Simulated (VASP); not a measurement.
# ZnO (P6_3/mmc) in VASP: a series of runs

One crystal, ZnO, is run at these levels: vdW-DF2, PBE+ULG, RPBE+D3, PBE+MBD-FI, PBEsol; tasks: core levels, phonons, band structure, Wannier functions by SCDM, equation of state.

All numbers are computed with VASP 6.6.1; they aren't measurements. Logs are shortened: lines on timing, memory, paths and dates and some standing lists are left out, and cuts for length are marked.

## (1) The structure

Symmetry: P6_3/mmc, No. 194, hexagonal system. Conventional cell: a = 3.288 Å, b = 3.288 Å, c = 7.130 Å, α = 90.00°, β = 90.00°, γ = 120.00°. Zn (site symmetry -6m2) is surrounded by 3 O at 1.90 Å. O (site symmetry -6m2) has 3 Zn at 1.90 Å as nearest neighbours.

Measurements of this composition are mostly on another form, of space group No. 186.

## (2) Core levels, vdW-DF2

File INCAR:

```
  PREC = Accurate
  ENCUT = 500
  EDIFF = 1E-6
  ISMEAR = -5
  SIGMA = 0.05
  LREAL = False
  LASPH = True
  NELM = 60
  ALGO = Normal
  ISIF = 2
  LWAVE = False
  LCHARG = False
  GGA = ML
  LUSE_VDW = True
  AGGAC = 0.0
  ZAB_VDW = -1.8867
  ICORELEVEL = 1
```

File ZnO.cif:

```cif
data_ZnO
_cell_length_a 3.28796716
_cell_length_b 3.28796716
_cell_length_c 7.13044135
_cell_angle_alpha 90.00000000
_cell_angle_beta 90.00000000
_cell_angle_gamma 120.00000000
_space_group_name_H-M_alt 'P6_3/mmc'
_space_group_name_Hall '-P 6c 2c'
_space_group_IT_number 194
loop_
_space_group_symop_operation_xyz
'x,y,z'
'-x,-y,-z'
'x-y,x,z+1/2'
'-x+y,-x,-z+1/2'
'-y,x-y,z'
'y,-x+y,-z'
'-x,-y,z+1/2'
'x,y,-z+1/2'
'-x+y,-x,z'
'x-y,x,-z'
'y,-x+y,z+1/2'
'-y,x-y,-z+1/2'
'-y,-x,-z+1/2'
'y,x,z+1/2'
'-x,-x+y,-z'
'x,x-y,z'
'-x+y,y,-z+1/2'
'x-y,-y,z+1/2'
'y,x,-z'
'-y,-x,z'
'x,x-y,-z+1/2'
'-x,-x+y,z+1/2'
'x-y,-y,-z'
'-x+y,y,z'
loop_
_atom_site_label
_atom_site_type_symbol
_atom_site_symmetry_multiplicity
_atom_site_Wyckoff_symbol
_atom_site_fract_x
_atom_site_fract_y
_atom_site_fract_z
_atom_site_occupancy
Zn1 Zn 2 b 0.0000000000 0.0000000000 0.2500000000 1
O1 O 2 c 0.6666666667 0.3333333333 0.7500000000 1
```

File KPOINTS:

```
regular mesh
0
Gamma
  9 9 4
```

File POSCAR:

```
Zn O 
 1.0000000000000000
     3.2879671600000000    0.0000000000000000    0.0000000000000000
    -1.6439835799999993    2.8474630873689741    0.0000000000000000
     0.0000000000000000    0.0000000000000000    7.1304413499999999
 Zn  O  
   2   2
Cartesian
  0.0000000000000000  0.0000000000000000  1.7826103375000000
  0.0000000000000000  0.0000000000000000  5.3478310125000004
  1.6439835801643983  0.9491543623614094  5.3478310125000004
 -0.0000000001643977  1.8983087250075648  1.7826103374999991
```

Potentials or basis: VASP PAW PBE potentials, release 64 (Zn, O).

Command:

```bash
> ase convert -i cif -o vasp ZnO.cif POSCAR
> cat potpaw_PBE.64/Zn/POTCAR potpaw_PBE.64/O/POTCAR > POTCAR
> mpirun -np 1 vasp_std > vasp.out
```

OUTCAR:

```text
PREC = Accurate
   ENCUT = 500
   EDIFF = 1E-6
   ISMEAR = -5
   LREAL = False
   LASPH = True
   NELM = 60
   ISIF = 2
   GGA = ML

 ion  position               nearest neighbor table
   1  0.000  0.000  0.250-   4 1.90   4 1.90   4 1.90
   2  0.000  0.000  0.750-   3 1.90   3 1.90   3 1.90
   3  0.667  0.333  0.750-   2 1.90   2 1.90   2 1.90
   4  0.333  0.667  0.250-   1 1.90   1 1.90   1 1.90

  LATTYP: Found a hexagonal cell.
 ALAT       =     3.2879671600
 C/A-ratio  =     2.1686473748

  Lattice vectors:

 A1 = (   3.2879671600,   0.0000000000,   0.0000000000)
 A2 = (  -1.6439835800,   2.8474630874,   0.0000000000)
 A3 = (   0.0000000000,   0.0000000000,   7.1304413500)

Analysis of symmetry for initial positions (statically):
=====================================================================
 Subroutine PRICEL returns:
 Original cell was already a primitive cell.

 Routine SETGRP: Setting up the symmetry group for a
 hexagonal supercell.

 Subroutine GETGRP returns: Found 24 space group operations
 (whereof 12 operations were pure point group operations)
 out of a pool of 24 trial point group operations.

The static configuration has the point symmetry D_3d.
 The point group associated with its full space group is D_6h.

Analysis of symmetry for dynamics (positions and initial velocities):
=====================================================================
 Subroutine PRICEL returns:
 Original cell was already a primitive cell.

 Routine SETGRP: Setting up the symmetry group for a
 hexagonal supercell.

 Subroutine GETGRP returns: Found 24 space group operations
 (whereof 12 operations were pure point group operations)
 out of a pool of 24 trial point group operations.

The dynamic configuration has the point symmetry D_3d.
 The point group associated with its full space group is D_6h.

 Subroutine INISYM returns: Found 24 space group operations
 (whereof 12 operations are pure point group operations),
 and found     1 'primitive' translations

----------------------------------------------------------------------------------------

                                     Primitive cell

  volume of cell :      66.7578

  direct lattice vectors                    reciprocal lattice vectors
     3.287967160  0.000000000  0.000000000     0.304139291  0.175594901  0.000000000
    -1.643983580  2.847463087  0.000000000     0.000000000  0.351189803  0.000000000
     0.000000000  0.000000000  7.130441350     0.000000000  0.000000000  0.140243773

  length of vectors
     3.287967160  3.287967160  7.130441350     0.351189803  0.351189803  0.140243773

  position of ions in fractional coordinates (direct lattice)
     0.000000000  0.000000000  0.250000000
     0.000000000  0.000000000  0.750000000
     0.666666667  0.333333333  0.750000000
     0.333333333  0.666666667  0.250000000

  ion indices of the primitive-cell ions
   primitive index   ion index
                 1           1
                 2           2
                 3           3
                 4           4

----------------------------------------------------------------------------------------

 KPOINTS: regular mesh

Automatic generation of k-mesh.
 Grid dimensions read from file:
 generate k-points for:    9    9    4

 Generating k-lattice:

  Cartesian coordinates                     Fractional coordinates (reciprocal lattice)
     0.033793255  0.019510545  0.000000000     0.111111111 -0.000000000  0.000000000
     0.000000000  0.039021089  0.000000000     0.000000000  0.111111111  0.000000000
     0.000000000  0.000000000  0.035060943     0.000000000  0.000000000  0.250000000

  Length of vectors
     0.039021089  0.039021089  0.035060943

  Shift w.r.t. Gamma in fractional coordinates (k-lattice)
     0.000000000  0.000000000  0.000000000

 TETIRR: Found    328 inequivalent tetrahedra from     1944

 Subroutine IBZKPT returns following result:
 ===========================================

 Found     36 irreducible k-points:

 Following reciprocal coordinates:
            Coordinates               Weight
  0.000000  0.000000  0.000000      1.000000
  0.111111  0.000000  0.000000      6.000000
  0.222222  0.000000  0.000000      6.000000
  0.333333  0.000000  0.000000      6.000000
  0.444444  0.000000  0.000000      6.000000
  0.111111  0.111111  0.000000      6.000000
[... 16 lines left out ...]
  0.333333  0.222222  0.250000     24.000000
  0.333333  0.333333  0.250000      4.000000
 [... further k-points ...]
   k-points           NKPTS =     36   k-points in BZ     NKDIM =     36   number of bands    NBANDS=     22
   number of dos      NEDOS =    301   number of ions     NIONS =      4
   total plane-waves  NPLWV =  31104
   dimension x,y,z NGX =    24 NGY =   24 NGZ =   54
   dimension x,y,z NGXF=    48 NGYF=   48 NGZF=  108
   ions per type =               2   2
   NGX,Y,Z   is equivalent  to a cutoff of  12.13, 12.13, 12.59 a.u.
   NGXF,Y,Z  is equivalent  to a cutoff of  24.27, 24.27, 25.18 a.u.
 SYSTEM =  unknown system
   PREC   = accura    normal or accurate (medium, high low for compatibility)
   ISTART =      0    job   : 0-new  1-cont  2-samecut
   ICHARG =      2    charge: 1-file 2-atom 10-const
   ISPIN  =      1    spin polarized calculation?
   LNONCOLLINEAR =      F non collinear calculations
   LSORBIT =      F    spin-orbit coupling
   LASPH  =      T    aspherical Exc in radial PAW
   ENCUT  =  500.0 eV  36.75 Ry    6.06 a.u.   5.99  5.99 13.00*2*pi/ulx,y,z
   NELM   =     60;   NELMIN=  2; NELMDL= -5     # of ELM steps
   EDIFF  = 0.1E-05   stopping-criterion for ELM
   LREAL  =      F    real-space projection
   EDIFFG = 0.1E-04   stopping-criterion for IOM
   NSW    =      0    number of steps for IOM
   IBRION =     -1    ionic relax: 0-MD 1-quasi-New 2-CG
   NFREE  =      0    steps in history (QN), initial steepest desc. (CG)
   ISIF   =      2    stress and relaxation
   ISYM   =      2    0-nonsym 1-usesym 2-fastsym
   POTIM  = 0.5000    time-step for ionic-motion
   TEBEG  =    0.0;   TEEND  =   0.0 temperature during run
   PSTRESS=    0.0 pullay stress
   NELECT =      36.0000    total number of electrons
   NUPDOWN=      -1.0000    fix difference up-down
   EMIN   =  10.00;   EMAX   =-10.00  energy-range for DOS
   EFERMI =   0.00;   METHOD = LEGACY
   ISMEAR =    -5;   SIGMA  =   0.05  broadening in eV -4-tet -1-fermi 0-gaus
   EFERMI_NEDOS =   21; number of points for ismear=-14 and -15
   IALGO  =     38    algorithm
   IMIX   =      4    mixing-type and parameters
     AMIX     =   0.40;   BMIX     =  1.00
     AMIX_MAG =   1.60;   BMIX_MAG =  1.00
  volume/ion in A,a.u.               =      16.69       112.63
  Fermi-wavevector in a.u.,A,eV,Ry     =   1.332524  2.518105 24.158775  1.775620
  Thomas-Fermi vector in A             =   2.461452
   LORBIT       =      0    0 simple, 1 ext, 2 COOP (PROOUT), +10 PAW based schemes
   GGA     = ML    functional components
   LHFCALC =     F    Hartree Fock is set to
   AEXX    =    0.0000 exact exchange contribution
   IVDW_NL    =     1    kernel type
   BPARAM     = 6.3000
   IVDW    =     0    specifies the selected vdW correction
   LEPSILON=     F    determine dielectric tensor
   LRPA    =     F    only Hartree local field effects (RPA)
 non-spin polarized calculation
 Fermi weights with tetrahedron method with Bloechl corrections
  energy-cutoff  :      500.00
  volume of cell :       66.76
 maximum number of plane-waves:      1716
 NGX is ok and might be reduce to    24
   NGX = 11   NGY = 11   NGZ = 27

 number of electron      36.0000026 magnetization

 Free energy of the ion-electron system (eV)
  ---------------------------------------------------
  ext. energy  EPLUGINS =         0.00000000
  ---------------------------------------------------
  free energy    TOTEN  =        -7.22070166 eV

  energy without entropy =       -7.22070166  energy(sigma->0) =       -7.22070166

 the core state eigenenergies are
   1-  1s  -9519.6249  2s  -1153.1514  2p   -998.7988  3s   -124.4861  3p    -78.6700

   2-  1s  -9519.6249  2s  -1153.1514  2p   -998.7988  3s   -124.4861  3p    -78.6700

   3-  1s   -504.1728
   4-  1s   -504.1728

 E-fermi :  -1.0345     XC(G=0):  -9.1724

 val. band max:       -1.0501190565   @ k =   0.0000   0.0000   0.0000
 cond. band min:      -0.3036622582   @ k =   0.0000   0.0000   0.0000
 fundamental gap:      0.7464567983
 Fermi energy:        -1.0345424870

 k-point     1 :       0.0000    0.0000    0.0000
  band No.  band energies     occupation
      1     -18.3590      2.00000
      2     -18.2770      2.00000
      3      -7.1355      2.00000
      4      -7.1355      2.00000
      5      -7.1211      2.00000
      6      -7.1211      2.00000
[... 14 lines left out ...]
     21       3.9987      0.00000
     22       9.6627      0.00000

 k-point     2 :       0.1111    0.0000    0.0000
  band No.  band energies     occupation
      1     -18.3031      2.00000
      2     -18.2259      2.00000
      3      -7.1522      2.00000
      4      -7.1403      2.00000
      5      -7.0560      2.00000
      6      -7.0415      2.00000
[... 14 lines left out ...]
     21       3.9672      0.00000
     22       9.5447      0.00000

 k-point     3 :       0.2222    0.0000    0.0000
  band No.  band energies     occupation
      1     -18.1586      2.00000
      2     -18.0948      2.00000
      3      -7.1550      2.00000
      4      -7.1487      2.00000
      5      -6.8345      2.00000
      6      -6.8205      2.00000
[... 14 lines left out ...]
     21       4.0681      0.00000
     22       8.9336      0.00000
[... 154 lines left out ...]
      2     -17.8782      2.00000
      3      -6.9642      2.00000
      4      -6.9606      2.00000
      5      -6.3759      2.00000
      6      -6.3182      2.00000
[... 14 lines left out ...]
     21       6.2632      0.00000
     22       7.4625      0.00000

 k-point    11 :       0.3333    0.2222    0.0000
  band No.  band energies     occupation
      1     -17.8208      2.00000
      2     -17.8057      2.00000
      3      -6.7841      2.00000
      4      -6.7773      2.00000
      5      -6.3995      2.00000
      6      -6.3041      2.00000
[... 14 lines left out ...]
     21       6.6768      0.00000
     22       7.4302      0.00000

 k-point    12 :       0.3333    0.3333    0.0000
  band No.  band energies     occupation
      1     -17.7856      2.00000
      2     -17.7856      2.00000
      3      -6.7001      2.00000
      4      -6.6840      2.00000
      5      -6.3544      2.00000
      6      -6.3544      2.00000
      7      -6.0009      2.00000
      8      -6.0009      2.00000

------------------------ aborting loop because EDIFF is reached ----------------------------------------

  FORCE on cell =-STRESS in cart. coord.  units (eV):
  Direction    XX          YY          ZZ          XY          YZ          ZX
  --------------------------------------------------------------------------------------
  -------------------------------------------------------------------------------------
  Total        2.5394376      2.5394376     -0.2844345      0.0000000      0.0000000      0.0000000
  in kB       60.9461323     60.9461323     -6.8263858      0.0000000      0.0000000      0.0000000
  external PRESSURE =      38.3552929 kB  Pullay stress =       0.0000000 kB

 VOLUME and BASIS-vectors are now :
 -----------------------------------------------------------------------------
  energy-cutoff  :      500.00
  volume of cell :       66.76
      direct lattice vectors                 reciprocal lattice vectors
     3.287967160  0.000000000  0.000000000     0.304139291  0.175594901  0.000000000
    -1.643983580  2.847463087  0.000000000     0.000000000  0.351189803  0.000000000
     0.000000000  0.000000000  7.130441350     0.000000000  0.000000000  0.140243773

 POSITION                                       TOTAL-FORCE (eV/Angst)
 -----------------------------------------------------------------------------------
      0.00000      0.00000      1.78261        -0.000000      0.000000     -0.000000
      0.00000      0.00000      5.34783         0.000000      0.000000      0.000000
      1.64398      0.94915      5.34783         0.000000      0.000000      0.000000
     -0.00000      1.89831      1.78261        -0.000000      0.000000     -0.000000
 -----------------------------------------------------------------------------------
    total drift:                               -0.000000      0.000000      0.000000

  FREE ENERGIE OF THE ION-ELECTRON SYSTEM (eV)
  ---------------------------------------------------
  free  energy   TOTEN  =        -7.2207016554 eV

  energy  without entropy=       -7.2207016554  energy(sigma->0) =       -7.22070166

Total vdW correction in eV:      7.2028427
```

Wall time 93 s (1 thread of Intel Xeon Platinum 8259CL at 2.50GHz (Skylake/Cascade Lake), shared host); peak memory 0.4 GiB.

What came out:

| Item | Value |
| --- | --- |
| Free energy | -7.2207 eV |
| Pressure | 3.8 GPa |
| Band gap on the k mesh | 0.75 eV, direct |

Stress tensor (GPa, compression positive):
```
 6.09  0.00  0.00
 0.00  6.09  0.00
 0.00  0.00 -0.68
```

Levels at points of the mesh, in eV from the valence-band top:
```csv
k point,band 14,band 15,band 16,band 17,band 18,band 19,band 20,band 21,band 22
"(0.00, 0.00, 0.00)",-1.69,-0.01,-0.01,0.00,0.00,0.75,3.31,5.05,10.71
"(0.00, 0.00, 0.50)",-2.51,0.00,0.00,0.00,0.00,1.87,1.87,7.16,7.16
```

Core levels (eV, on the scale of the bands):
```csv
atom,levels
1 Zn,"1s -9519.6, 2s -1153.2, 2p -998.8, 3s -124.5, 3p -78.7"
2 Zn,"1s -9519.6, 2s -1153.2, 2p -998.8, 3s -124.5, 3p -78.7"
3 O,1s -504.2
4 O,1s -504.2
```

Caveat: the PAW data sets were made with another functional, which shifts forces and pressure a little; an odd mesh through Γ misses points on the zone boundary, where band edges often lie.

[end of part 1 of 3]
